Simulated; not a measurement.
Here is a calculation.

File input.yaml:

```yaml
crystal:
  lattice:
    - [3.3572416771, 0.0, 0.0]
    - [-1.6786208385, 2.907456579, 0.0]
    - [0.0, 0.0, 11.93195637]
  atoms:
    - { symbol: Nb, position: [0.3333333333, 0.6666666667, 0.09466616] }
    - { symbol: Nb, position: [0.6666666667, 0.3333333333, 0.59466616] }
    - { symbol: Nb, position: [0.6666666667, 0.3333333333, 0.90533384] }
    - { symbol: Nb, position: [0.3333333333, 0.6666666667, 0.40533384] }
    - { symbol: As, position: [0.3333333333, 0.6666666667, 0.75] }
    - { symbol: As, position: [0.6666666667, 0.3333333333, 0.25] }
    - { symbol: C, position: [0.0, 0.0, 0.0] }
    - { symbol: C, position: [0.0, 0.0, 0.5] }
hamiltonian:
  xc: lda
  pseudopotentials: { kind: paw }
kpoints:
  mp_grid: { grid: [9, 9, 3] }
scf:
  occupations: { method: fermi_dirac, width: 0.05 }
output:
  forces: true
  stress: true
  eigenvalues: true
  write_density: true
  write_potential: true
  elf: true
  volumetric_format: npy
relax:
  f_tol: 0.01
  max_steps: 40
  cell: { stress_tol: 0.05 }
```

Potentials or basis: built-in PAW.

Command:

```console
$ dft run input.yaml --threads 4 --pin off --max-ram 11264MiB --backend cpu --events-out ev --progress --plain --runs-dir out
```

(1) Estimate the space group after relaxing (to 0.05 Å).

(2) Estimate the relaxed volume.

(3) Estimate the relaxed cell.

## Answers

(1) P6_3/mmc (No. 194).

(2) 13.80 Å³/atom.

(3) a = 3.284 Å, b = 3.284 Å, c = 11.824 Å, α = 90.00°, β = 90.00°, γ = 120.00°.

Caveat: the PAW data sets come from PBE, with cores solved anew for the run's functional, which leaves a small shift of forces and pressure.

Timing: the LDA cell relaxation behind this (8 atoms in its input) took 35 s of wall time on 4 threads of Intel Xeon at 2.5 GHz (Skylake/Cascade Lake), with a peak memory of 0.59 GiB. The host was shared with other jobs. The program was a development build.
